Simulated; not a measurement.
Space group P-3m1 (No. 164). a = 4.553 Å, b = 4.553 Å, c = 4.940 Å, α = 90.00°, β = 90.00°, γ = 120.00°
```
atom site symmetry x y z
  Ba    1a      -3m.  0.0000  0.0000  0.0000
  Ga    2d       3m.  0.3333  0.6667  0.4698
   H    2d       3m.  0.3333  0.6667  0.1257
```

Equation of state of this BaGa₂H₂ structure (not necessarily the ground state), with shape and atoms relaxed at each volume where symmetry leaves them free. It has no gap at any of these volumes. The calculation used DFT PBE, scalar-relativistic, plane waves, PAW.

Plane waves to 420 eV, a k mesh through Γ of 9×9×8 on the computed 5-atom cell and Gaussian smearing (0.10 eV); no spin polarisation.

```tsv
V (Å³/atom)	E − E(largest V) (meV/atom)	P (GPa)
15.613	20.12	6.38
16.145	2.28	4.42
16.677	-9.50	2.72
17.210	-16.04	1.26
17.742	-18.06	0.01
18.274	-16.23	-1.06
18.806	-11.12	-1.98
19.516	0.00	-3.00
```

Problem. Fit a third-order Birch–Murnaghan equation to E(V).

Solution. V0 = 17.74 Å³/atom, B0 = 38 GPa, B0' = 4.1.

Spin-orbit coupling is left out, which matters for the bands of heavy elements.

Cost: 8 runs of about 7 core-minutes in all, on Arm Neoverse V1 (shared hosts).